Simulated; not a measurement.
Input and command of a calculation (plane waves; scalar-relativistic PAW potentials unless the input names others):

```yaml
crystal:
  lattice:
    - [4.4877476712, 0.0, 0.0]
    - [-2.2438738356, 3.886503489, 0.0]
    - [0.0, 0.0, 11.1065974857]
  atoms:
    - { symbol: Nb, position: [0.0, 0.0, 0.0026768392] }
    - { symbol: Nb, position: [0.6666666667, 0.3333333333, 0.1692305351] }
    - { symbol: Nb, position: [0.3333333333, 0.6666666667, 0.3390694733] }
    - { symbol: Ru, position: [0.3333333333, 0.6666666667, 0.0910195909] }
    - { symbol: Ru, position: [1.0, 0.0, 0.2454620971] }
    - { symbol: Ru, position: [0.6666666667, 0.3333333333, 0.3951598222] }
    - { symbol: Ru, position: [1.0, 0.0, 0.5215068445] }
    - { symbol: Ru, position: [0.6666666667, 0.3333333333, 0.6712045696] }
    - { symbol: Ru, position: [0.3333333333, 0.6666666667, 0.8256470758] }
    - { symbol: Nb, position: [0.3333333333, 0.6666666667, 0.5775971933] }
    - { symbol: Nb, position: [1.0, 0.0, 0.7474361315] }
    - { symbol: Nb, position: [0.6666666667, 0.3333333333, 0.9139898275] }
basis:
  ecutwfc: 420
kpoints:
  mp_grid: { grid: [21, 21, 6] }
hamiltonian:
  xc: pbe
  pseudopotentials: { kind: nc }
scf:
  occupations: { method: gaussian, width: 0.1 }
  max_iter: 60
output:
  forces: true
  eigenvalues: true
  stress: true
magnetization:
  spin_polarized: true
  spin_orbit: true
```

```bash
dft run input.yaml --threads 2 --pin off --max-ram 5120MiB --backend cpu --events-out ev --progress --plain --runs-dir out
```

Problem. What will the program do with this input?

Solution. The program refuses it, because of spin-orbit coupling on scalar files and without noncollinear: true (magnetization: not typed → {"spin_polarized": true, "spin_orbit": true}; hamiltonian.pseudopotentials: not typed → {"kind": "nc"}). Without those keys it is accepted.

Abridged log:
```
Error: 2 input errors — fix all and re-run
  1. inconsistent input (magnetization.spin_orbit, magnetization.noncollinear): true requires noncollinear: true — spin–orbit coupling acts on 2-spinor wavefunctions; set both flags
  2. inconsistent input (magnetization.spin_orbit, hamiltonian.pseudopotentials.kind): true requires a fully-relativistic hamiltonian.pseudopotentials.kind (nc_fr or paw_fr), or kind: all_electron without datasets and paw, which then solves Dirac's equation on LAPW. paw_fr resolves this project's PAW files (source: dft) by j as it reads them
```